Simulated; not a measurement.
## H8BN (Pma2): the band gap by level of theory

All numbers come from an electronic-structure code. No spin polarisation and no zero-point or thermal motion.

The cell is a 20-atom cell of H8BN (Pma2) from a materials database; cell and atoms were relaxed with r2SCAN+rVV10. The symmetry is Pma2 (No. 28, orthorhombic); conventional cell a = 8.290 Å, b = 4.041 Å, c = 3.991 Å, 6.68 Å³ an atom. Around B lie 4 H at 1.22–1.23 Å; around H lie 1 N at 1.03 Å; around H lie 1 B at 1.22 Å; around H lie 1 B at 1.23 Å; around N lie 4 H at 1.03 Å.

```cif
data_structure
_symmetry_space_group_name_H-M 'P 1'
_symmetry_Int_Tables_number 1
_cell_length_a 8.2902
_cell_length_b 4.0409
_cell_length_c 3.9909
_cell_angle_alpha 90.000
_cell_angle_beta 90.000
_cell_angle_gamma 90.000
_cell_volume 133.70
loop_
_atom_site_label
_atom_site_type_symbol
_atom_site_fract_x
_atom_site_fract_y
_atom_site_fract_z
_atom_site_occupancy
B1 B 0.75000 0.47037 0.49950 1
B2 B 0.25000 0.52963 0.49950 1
H1 H 0.42246 0.86659 0.92272 1
H2 H 0.57754 0.13341 0.92272 1
H3 H 0.07754 0.86659 0.92272 1
H4 H 0.92246 0.13341 0.92272 1
H5 H 0.43404 0.15916 0.21986 1
H6 H 0.56596 0.84084 0.21986 1
H7 H 0.06596 0.15916 0.21986 1
H8 H 0.93404 0.84084 0.21986 1
H9 H 0.86994 0.60403 0.61204 1
H10 H 0.13006 0.39597 0.61204 1
H11 H 0.63006 0.60403 0.61204 1
H12 H 0.36994 0.39597 0.61204 1
H13 H 0.75000 0.17728 0.57824 1
H14 H 0.25000 0.82272 0.57824 1
H15 H 0.75000 0.48879 0.19360 1
H16 H 0.25000 0.51121 0.19360 1
N1 N 0.50000 0.00000 0.07141 1
N2 N 0.00000 0.00000 0.07141 1
```

Relaxed lattice by functional, symmetry kept:
```tsv
functional	k mesh	a (Å)	b (Å)	c (Å)	volume (Å³/atom)
PBE-D3(BJ)	4×6×6	8.238	4.085	4.015	6.76
r2SCAN+rVV10	4×6×6	8.290	4.041	3.991	6.68
```

Gaps on the r2SCAN+rVV10 cell, each the least over its mesh and the special points:
```tsv
level	k mesh	gap (eV)	kind	edges	least direct gap (eV)
PBE	4×6×6	5.65	direct	Y	5.65
r2SCAN	4×6×6	6.14	direct	Y	6.14
HSE06	2×4×4	6.96	direct	Y	6.96
PBE0	2×4×4	7.71	direct	Y	7.71
```
PBE: smearing of 0.02 eV; the others have fixed occupations.
Wave cutoffs: 420 eV, 500 eV (r2SCAN).

The HSE06 gap is direct at Y: 6.96 eV.

r2SCAN covers 37 % of the step from PBE to HSE06. All these functionals give a gap of the same kind, direct.

The meshes of the hybrids are coarse, so their gaps aren't converged to the digits shown.

Wall time of the runs with 20 atoms in the input: r2SCAN single point, 3.5 s; PBE band structure, 4.9 s; HSE06 single point, 20 s; PBE-D3(BJ) relaxation, 30 s; r2SCAN+rVV10 relaxation, 31 s; PBE0 single point, 38 s. They ran on one NVIDIA H100 GPU, with 2 threads of AMD EPYC 7R13 (Zen 3). Each time covers all that its run computed. The hosts were shared with other jobs. The program was a development build.
